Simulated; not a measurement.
**Structure optimisation: palladium, fcc**

Level of theory: DFT, LDA (PW92), plane waves (420 eV) with PAW, scalar-relativistic. (PAW data from PBE, frozen cores regenerated.)

k-point mesh 14×14×14, Fermi-Dirac smearing 0.1 eV, no spin polarisation. Cell and atoms relax.

Starting structure:

```yaml
crystal:
  lattice:
    - [0.00000, 1.94490, 1.94490]
    - [1.94490, 0.00000, 1.94490]
    - [1.94490, 1.94490, 0.00000]
  atoms:
    - { symbol: Pd, position: [0.00000, 0.00000, 0.00000] }
```

Task: The pressure at the start is -7.5 GPa. By how much does the volume change?

Result: From 14.71 to 14.18 Å³ per atom, -3.6 %. The final cell has a = 3.842 Å.

Task: How much energy does the relaxation gain?

Result: 13.0 meV per atom.

Path of the relaxation (the plane waves are chosen anew near the end, which can shift the energy a little):

```json
{"step": "0", "E − E(final) (meV/atom)": "13.03", "V (Å³/atom)": "14.714", "P (GPa)": "-7.51", "max force (eV/Å)": "0.000"}
{"step": "1", "E − E(final) (meV/atom)": "9.01", "V (Å³/atom)": "13.761", "P (GPa)": "7.27", "max force (eV/Å)": "0.000"}
{"step": "2", "E − E(final) (meV/atom)": "-0.04", "V (Å³/atom)": "14.213", "P (GPa)": "-0.54", "max force (eV/Å)": "0.000"}
{"step": "3", "E − E(final) (meV/atom)": "-0.11", "V (Å³/atom)": "14.181", "P (GPa)": "-0.03", "max force (eV/Å)": "0.000"}
{"step": "4", "E − E(final) (meV/atom)": "0.00", "V (Å³/atom)": "14.181", "P (GPa)": "-0.03", "max force (eV/Å)": "0.000"}
```

Time and hardware: a run of the calculation behind this took 1.3 s of wall time on 4 threads (processor not recorded). The program was a development build.
